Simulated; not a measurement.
ZrO2:

```
Zr O
1.0
     0.00000    2.54507    2.54507
     2.54507    0.00000    2.54507
     2.54507    2.54507    0.00000
Zr O
1 2
Direct
  0.00000 0.00000 0.00000
  0.75000 0.75000 0.75000
  0.25000 0.25000 0.25000
```

Measurements of this composition are mostly on another form, of space group No. 14.

```yaml
Program: an electronic-structure code
Task: relaxation of cell and atoms
Functional: revPBE
Potentials_or_basis: built-in PAW
Cutoff: "420 eV (not typed: the program's choice for these potentials)"
k_mesh: 9 × 9 × 9
Occupations: fermi-dirac, width 0.05 eV
Spin: no spin polarisation
```

At the start: volume 10.99 Å³/atom.

Problem. How do energy, volume and symmetry change on relaxing?

Solution. It ends after 6 steps and the volume is 11.32 Å³/atom (+3.0 %); space group Fm-3m (No. 225, to 0.05 Å).

The path:
| step | energy change (eV) | largest force (eV/Å) | volume (Å³) |
| --- | --- | --- | --- |
| 1 | 0.0000 | 0.0000 | 32.97 |
| 2 | -0.0157 | 0.0000 | 34.09 |
| 3 | -0.0169 | 0.0000 | 33.93 |
| 4 | -0.0212 | 0.0000 | 33.93 |
| 5 | -0.0211 | 0.0000 | 33.95 |
| 6 | -0.0213 | 0.0000 | 33.95 |

Final structure:
```cif
data_structure
_symmetry_space_group_name_H-M 'P 1'
_symmetry_Int_Tables_number 1
_cell_length_a 3.6347
_cell_length_b 3.6347
_cell_length_c 3.6347
_cell_angle_alpha 60.000
_cell_angle_beta 60.000
_cell_angle_gamma 60.000
_cell_volume 33.95
loop_
_atom_site_label
_atom_site_type_symbol
_atom_site_fract_x
_atom_site_fract_y
_atom_site_fract_z
_atom_site_occupancy
Zr1 Zr 0.00000 0.00000 0.00000 1
O1 O 0.75000 0.75000 0.75000 1
O2 O 0.25000 0.25000 0.25000 1
```

Caveat: the plane-wave basis is chosen anew once the cell has moved, so the energies of steps on either side of that aren't comparable; the pressure holds a Pulay correction of +0.6 GPa for the finite cutoff; the PAW data sets come from PBE, with cores solved anew for the run's functional, which leaves a small shift of forces and pressure.

The revPBE cell relaxation behind this (3 atoms in its input) needed 2.6 s on 2 threads of Intel Xeon Platinum 8559C (Emerald Rapids), with a peak memory of 0.38 GiB. The command was `dft run input.yaml --threads 2 --pin off --max-ram 5632MiB --backend cpu --events-out ev --progress --plain --runs-dir out`. The host was shared with other jobs. The program was a development build.
